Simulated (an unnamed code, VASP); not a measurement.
# Two plane-wave programs on PtS2

```
CELL_PARAMETERS angstrom
3.54320 0.00000 0.00000
-1.77160 3.06850 0.00000
0.00000 0.00000 5.03880
ATOMIC_POSITIONS crystal
Pt 0.00000 0.00000 0.00000
S 0.66667 0.33333 0.77300
S 0.33333 0.66667 0.22700
```

Alike in both runs: task relaxation of cell and atoms; functional revPBE; dispersion D3(BJ); k mesh 9 × 9 × 5; occupations fermi-dirac, width 0.05 eV; no spin polarisation.

|  | VASP | unnamed code |
| --- | --- | --- |
| version | VASP 6.6.1 | unnamed code |
| potentials or method | VASP PAW PBE potentials, release 64 (Pt, S) | unnamed-code PAW |
| plane-wave cutoff (eV) | 600 | 420 |
| valence electrons in the cell | 22 | 30 |

|  | VASP | unnamed code | unnamed code less VASP |
| --- | --- | --- | --- |
| gap on the k mesh at the Fermi level, each at its own relaxed structure (eV) | none | none | - |
| relaxed volume (Å³/atom) | 16.40 | 16.42 | +0.026 |
| relaxed cell length with the largest relative difference (Å) | 3.567 | 3.572 | +0.0056 |
| energy change over the relaxation (meV/atom) | -73 | -76 | -3.7 |

A gap of «none» marks a metal or a gap that the smearing closes. The two sets of potentials don't hold the same shells in valence.

Caveats: the volume moved by -10 % from the deposited cell, more than functionals usually miss; pairwise dispersion overbinds metals, which lowers pressure and volume; the PAW data sets were made with another functional, which shifts forces and pressure a little (VASP); the plane-wave basis is chosen anew once the cell has moved, so the energies of steps on either side of that aren't comparable (unnamed code); the PAW data sets come from PBE, with cores solved anew for the run's functional, which leaves a small shift of forces and pressure (unnamed code). Spin-orbit coupling is left out, which matters for the levels of Pt.

Run times:

|  | VASP | unnamed code |
| --- | --- | --- |
| wall time | not given | 24 s |
| run on | 1 core | 1 thread |
| processor | Intel Xeon Platinum 8259CL (Skylake/Cascade Lake) | Intel Xeon at 2.3 GHz |
| launch command | `mpirun -np 1 vasp_std > vasp.out` | `dft run input.yaml --threads 1 --pin off --max-ram 3584MiB --backend cpu --events-out ev --progress --plain --runs-dir out` |

Each time is that of a single run on a host shared with other jobs, which can slow it. The unnamed code's time covers its whole relaxation, of 8 steps. The unnamed code was a development build. These times show the scale of the cost.
